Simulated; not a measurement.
Structure relaxation of HfBi2

All numbers below come from DFT PBE, scalar-relativistic, plane waves, PAW. Cutoff 420 eV, Γ-centred k mesh, Gaussian smearing, no spin polarisation in the final step.

The start is a database structure of HfBi2, space group Pnnm (No. 58).

```xyz
24
Lattice="10.2333 0.0000 0.0000 0.0000 15.6341 0.0000 0.0000 0.0000 4.0252" Properties=species:S:1:pos:R:3 pbc="T T T"
Hf    3.4676   15.5526    0.0000
Hf    6.7657    0.0816    0.0000
Hf    1.6490    7.7355    2.0126
Hf    8.5843    7.8987    2.0126
Hf    0.2278   11.7863    2.0126
Hf   10.0054    3.8478    2.0126
Hf    4.8888    3.9693    0.0000
Hf    5.3445   11.6649    0.0000
Bi    1.2792   14.7506    2.0126
Bi    8.9541    0.8835    2.0126
Bi    3.8374    6.9336    0.0000
Bi    6.3959    8.7006    0.0000
Bi    3.5405   10.1669    2.0126
Bi    6.6928    5.4673    2.0126
Bi    1.5762    2.3498    0.0000
Bi    8.6571   13.2843    0.0000
Bi    2.4064   12.5123    0.0000
Bi    7.8269    3.1218    0.0000
Bi    2.7102    4.6952    2.0126
Bi    7.5231   10.9389    2.0126
Bi    0.1439    9.4934    0.0000
Bi   10.0894    6.1407    0.0000
Bi    4.9727    1.6763    2.0126
Bi    5.2605   13.9578    2.0126
```

Steps on the 4×4×10 mesh (24 atoms). 4 of 5 steps are shown, and the free energy counts from the last. Trial steps that were taken back and renewals of the plane-wave basis can be among the rows.

```csv
step,ΔF (meV/atom),V (Å³/atom),P (GPa),largest force component (eV/Å)
1,2.7,26.83,1.52,0.127
2,4.1,28.02,-1.68,0.121
3,0.1,27.38,-0.06,0.008
5,0.0,27.36,-0.01,0.004
```

A final relaxation ran on a 4×4×10 mesh. The relaxed crystal, Pnnm (No. 58):

```cif
data_structure
_symmetry_space_group_name_H-M 'Pnnm'
_symmetry_Int_Tables_number 58
_cell_length_a 10.3062
_cell_length_b 15.7312
_cell_length_c 4.0505
_cell_angle_alpha 90.000
_cell_angle_beta 90.000
_cell_angle_gamma 90.000
_cell_volume 656.70
loop_
_atom_site_label
_atom_site_type_symbol
_atom_site_symmetry_multiplicity
_atom_site_Wyckoff_symbol
_atom_site_fract_x
_atom_site_fract_y
_atom_site_fract_z
_atom_site_occupancy
Hf1 Hf 4 g 0.33945 0.99458 0.00000 1
Hf2 Hf 4 g 0.02279 0.75380 0.50000 1
Bi1 Bi 4 g 0.12564 0.94385 0.50000 1
Bi2 Bi 4 g 0.34611 0.64954 0.50000 1
Bi3 Bi 4 g 0.23605 0.80062 0.00000 1
Bi4 Bi 4 g 0.01422 0.60748 0.00000 1
```

```
Volume per atom          : 27.36 Å³
Density                  : 12.07 g/cm³
Energy over the elements : -0.13 eV/atom
Gap on the 4×4×10 mesh   : 0 eV (a metal)
```

The zero of energy is the elements' standard structures at the same level; no fitted shifts are applied.

The final run used a 4×4×10 mesh on its 24-atom cell and 0.10 eV smearing. The k mesh leaves about 4 meV/atom of noise in metals. Spin–orbit coupling is left out.

A structure relaxed within its symmetry needn't be a true minimum.

Cost: 2 runs of about 44 core-minutes in all, on Intel Xeon 6975P-C (Granite Rapids) (shared hosts).